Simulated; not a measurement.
**Field gradients at the nuclei in WO3**

The cell is an entry of the Crystallography Open Database (COD), ions relaxed with PBE at fixed cell.

```
W O
1.0
     5.28850    0.00000    0.00000
     0.00000    5.28850    0.00000
     0.00000    0.00000    7.86260
W O
4 12
Direct
  0.50000 0.00000 0.28185
  0.00000 0.50000 0.21815
  0.00000 0.50000 0.71815
  0.50000 0.00000 0.78185
  0.21166 0.78834 0.25000
  0.71166 0.71166 0.25000
  0.78834 0.21166 0.25000
  0.28834 0.28834 0.25000
  0.28834 0.71166 0.75000
  0.78834 0.78834 0.75000
  0.71166 0.28834 0.75000
  0.21166 0.21166 0.75000
  0.50000 0.00000 0.00559
  0.00000 0.50000 0.49441
  0.00000 0.50000 0.99441
  0.50000 0.00000 0.50559
```

Sites (sets of like atoms) are named by element and the number of their first atom in this list.

Level of theory: DFT, PBE, plane waves and PAW, scalar-relativistic, 420 eV cutoff, Γ-centred 5×5×3 k-points, Fermi–Dirac smearing 0.02 eV.

V_zz is the principal component of the electric field gradient with the largest magnitude, η = (V_xx − V_yy)/V_zz and C_Q = eQV_zz/h. Directions are in the Cartesian axes of the cell vectors above, for the atom listed; none is given where the gradient is under 0.02 or η is above 0.95.

```
site  first atom                     first shell  V_zz (10²¹ V/m²)     η  direction of V_zz (x, y, z)
   W           1              6 O at 1.76–2.17 Å             15.06  0.00               0.00 0.00 1.00
  O5           5       2 W at 1.91 Å, angle 163°              4.62  0.43              0.70 0.70 -0.08
 O13          13  2 W at 1.76–2.17 Å, angle 180°              1.78  0.00               0.00 0.00 1.00
```

An axis of threefold or higher order runs through W and O13, so V_zz lies along it and η is zero.

Without spin–orbit coupling the gradients at and beside W can be off by some per cent, at some sites by more.

The run behind this (16 atoms in its input) took 32 s on 4 threads of Intel Xeon Platinum 8259CL (Skylake/Cascade Lake), with a peak memory of 0.87 GiB. Command: `dft run input.yaml --threads 4 --pin off --max-ram 8192MiB --backend cpu --events-out ev --progress --plain --runs-dir out`. The host was shared with other jobs. The program was a development build.
